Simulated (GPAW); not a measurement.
Crystal: GaP.

```
Ga P
1.0
     3.84172    0.00000    0.00000
    -1.92086    3.32703    0.00000
     0.00000    0.00000    6.33293
Ga P
2 2
Cartesian
  0.0000 2.2180 0.0003
  1.9209 1.1090 3.1668
  0.0000 2.2180 2.3682
  1.9209 1.1090 5.5346
```

Measurements of this composition are mostly on another form, of space group No. 216.

```yaml
Program: GPAW 26.7.0
Task: relaxation of cell and atoms
Functional: RPBE
Dispersion: D3
Potentials_or_basis: the program's PAW data sets (release 1.2.1) made for this functional
Cutoff: 600 eV
Basis: pw
k_mesh: 6 × 6 × 3
Occupations: fermi-dirac, width 0.05 eV
Spin: no spin polarisation
```

At the start: pressure 3.8 GPa; volume 20.24 Å³/atom.

Q: How do energy, volume and symmetry change on relaxing?

A: Over 5 steps the energy falls by 9.9 meV/atom and the volume is 21.11 Å³/atom (+4.3 %); space group P6_3mc (No. 186, to 0.05 Å).

The path:
```tsv
step	energy change (eV)	largest force (eV/Å)	pressure (GPa)	volume (Å³)
1	0.0000	0.0337	3.77	80.94
2	-0.0092	0.0204	3.27	81.36
3	-0.0393	0.0409	0.19	84.21
4	-0.0395	0.0303	0.02	84.38
5	-0.0395	0.0151	-0.03	84.43
```

Final structure:
```
Ga P
1.0
     3.89585    0.00000    0.00000
    -1.94793    3.37391    0.00000
     0.00000    0.00000    6.42368
Ga P
2 2
Direct
  0.33333 0.66667 0.00029
  0.66667 0.33333 0.50029
  0.33333 0.66667 0.37371
  0.66667 0.33333 0.87371
```

Caveat: the data sets keep Ga 3d, Li 1s and Be 1s frozen, and some such compounds lay over 1.5 % in volume off other programs; the real-space grid changes only in steps as the cell moves; an odd mesh through Γ misses points on the zone boundary, where band edges often lie.

The RPBE+D3 cell relaxation behind this (4 atoms in its input) took 47 s (wall time) on one thread of Intel Xeon Platinum 8488C (Sapphire Rapids). The host was shared with other jobs, which can slow a run.
